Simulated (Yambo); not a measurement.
Input of a Yambo 5.3.0 run:

File g0w00.in:

```
gw0
dyson
el_el_corr
rim_cut
HF_and_locXC
ppa
em1d
RandQpts= 1000000
RandGvec= 50 RL
EXXRLvcs= 72 Ry
VXCRLvcs= 72 Ry
Chimod= "HARTREE"
% BndsRnXp
 1 | 160 |
%
NGsBlkXp= 6 Ry
% LongDrXp
 1 | 1 | 1 |
%
PPAPntXp= 27.21138 eV
% GbndRnge
 1 | 160 |
%
GTermKind= "BG"
DysSolver= "n"
ExtendOut
% QPkrange
 1 | 1 | 9 | 12 |
 3 | 3 | 9 | 12 |
%
```

Contents of scf.in:

```
&CONTROL
  calculation = 'scf'
  prefix = 'pwscf'
  outdir = './tmp'
  pseudo_dir = './pseudo'
/
&SYSTEM
  ibrav = 0
  nat = 2
  ntyp = 2
  ecutwfc = 72
  nbnd = 16
  occupations = 'smearing'
  smearing = 'fd'
  degauss = 0.00367493
  force_symmorphic = .true.
/
&ELECTRONS
  conv_thr = 4d-10
  electron_maxstep = 120
  mixing_beta = 0.5
/
ATOMIC_SPECIES
Sn   118.7100 Sn.upf
S     32.0600 S.upf
CELL_PARAMETERS angstrom
   0.0000000000    2.7790235171    2.7790235171
   2.7790235171    0.0000000000    2.7790235171
   2.7790235171    2.7790235171    0.0000000000
ATOMIC_POSITIONS crystal
Sn     0.5000000000    0.5000000000    0.5000000000
S      0.0000000000    0.0000000000    0.0000000000
K_POINTS automatic
8 8 8 0 0 0
```

nscf.in

```
&CONTROL
  calculation = 'nscf'
  prefix = 'pwscf'
  outdir = './tmp'
  pseudo_dir = './pseudo'
/
&SYSTEM
  ibrav = 0
  nat = 2
  ntyp = 2
  ecutwfc = 72
  nbnd = 160
  occupations = 'fixed'
  force_symmorphic = .true.
/
&ELECTRONS
  conv_thr = 1d-08
  diago_full_acc = .true.
  diago_thr_init = 1d-06
/
ATOMIC_SPECIES
Sn   118.7100 Sn.upf
S     32.0600 S.upf
CELL_PARAMETERS angstrom
   0.0000000000    2.7790235171    2.7790235171
   2.7790235171    0.0000000000    2.7790235171
   2.7790235171    2.7790235171    0.0000000000
ATOMIC_POSITIONS crystal
Sn     0.5000000000    0.5000000000    0.5000000000
S      0.0000000000    0.0000000000    0.0000000000
K_POINTS automatic
4 4 4 0 0 0
```

Potentials or basis: PseudoDojo 0.4.1 SR PBEsol standard.

The run is started by

```sh
$ OMP_NUM_THREADS=1 pw.x -in scf.in > scf.out
$ OMP_NUM_THREADS=1 pw.x -in nscf.in > nscf.out
$ cd tmp/pwscf.save; p2y; mv SAVE ../..; cd ../..
$ OMP_NUM_THREADS=1 yambo
$ OMP_NUM_THREADS=1 yambo -F g0w00.in -J g0w00 -C g0w00_out
```

Question: Predict the quasiparticle gap.

Answer: 0.88 eV.

Question: Estimate the least direct quasiparticle gap.

Answer: 1.62 eV.

Question: Estimate the band gap of the same states before the correction.

Answer: 0.69 eV.

Question: What does it give for the quasiparticle gap at Γ?

Answer: 8.66 eV.

Question: Estimate the band gap on the k mesh, mean-field level.

Answer: 1.42 eV, direct.

Quasiparticle terms (eV):
| k point | band | Kohn-Sham level | Vxc | Σx | Σc | Z | result |
| --- | --- | --- | --- | --- | --- | --- | --- |
| (0.000, 0.000, 0.000) | 9 | -2.83 | -12.84 | -15.85 | 2.22 | 0.77 | -3.44 |
| (0.000, 0.000, 0.000) | 10 | -2.83 | -12.84 | -15.85 | 2.22 | 0.77 | -3.43 |
| (0.000, 0.000, 0.000) | 11 | 5.57 | -11.78 | -7.39 | -4.84 | 0.77 | 5.23 |
| (0.000, 0.000, 0.000) | 12 | 5.57 | -11.78 | -7.39 | -4.84 | 0.77 | 5.23 |
| (0.000, 0.000, -0.500) | 9 | -2.58 | -13.04 | -15.68 | 2.02 | 0.77 | -3.05 |
| (0.000, 0.000, -0.500) | 10 | 0.00 | -10.30 | -10.03 | -0.90 | 0.80 | -0.50 |
| (0.000, 0.000, -0.500) | 11 | 1.42 | -13.69 | -11.27 | -2.77 | 0.79 | 1.14 |
| (0.000, 0.000, -0.500) | 12 | 1.46 | -11.03 | -8.14 | -3.33 | 0.80 | 1.12 |

Caveat: the k mesh is coarse (spacing up to 0.49 Å⁻¹), so the values aren't converged; the potentials hold a filled d shell without the s and p states of that shell, which can shift GW gaps by tenths of an eV, either way; this k mesh misses the band edges, so its gaps are larger than the crystal's; this version prints the column dSc/dw multiplied by 27.2; the terminator is approximate in this version, by hundredths of an eV; the quasiparticle gap listed is the Kohn-Sham gap on the denser mesh of the self-consistent run plus the correction found on the GW mesh, so it differs from the gap in the log; spin-orbit coupling is left out, which moves the levels of the heavy elements.

Run time: the Yambo run behind this (2 atoms in its input) took 7.1 min of wall time on one thread of AMD EPYC 7571. The host was shared with other jobs. The ground-state run before it isn't counted.
